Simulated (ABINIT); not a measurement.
Crystal: WO3.

```xyz
4
Lattice="3.8062 0.0000 0.0000 0.0000 3.8062 0.0000 0.0000 0.0000 3.8062" Properties=species:S:1:pos:R:3 pbc="T T T"
W     0.0000    0.0000    0.0000
O     1.9031    0.0000    0.0000
O     0.0000    1.9031    0.0000
O     0.0000    0.0000    1.9031
```

The cell comes from a database or a generator and needn't be the stable form of this composition.

Base run:

```yaml
Program: ABINIT 10.8.3 (patched build)
Functional: PW91
Potentials_or_basis: JTH PAW PBE v2.0
Cutoff: 762 eV
k_mesh: 7 × 7 × 7
Occupations: fermi-dirac, width 0.05 eV
Spin: no spin polarisation
```

Its results: band gap on the k mesh 0.68 eV, indirect (least direct gap 1.64 eV); pressure 4.0 GPa.

Question: The run is repeated on the same cell with these changes: functional from PW91 to WC. What comes out?

Answer: Band gap on the k mesh 0.62 eV, indirect (least direct gap 1.58 eV); pressure 0.0 GPa.

WC binds more tightly than PW91, so the same cell stands under less pressure.

Caveats: the PAW data sets were made with another functional, which shifts forces and pressure a little; spin-orbit coupling is left out, which moves the levels of the heavy elements; an odd mesh through Γ misses points on the zone boundary, where band edges often lie; the atomic spheres overlap.

Wall times with 4 atoms in the input: WC single point, 45 s; PW91 single point, 56 s. They ran on one thread of Arm Neoverse V2. Launch command: `abinit run.abi > log 2>&1`. Each time covers all that its run computed. The hosts were shared with other jobs.
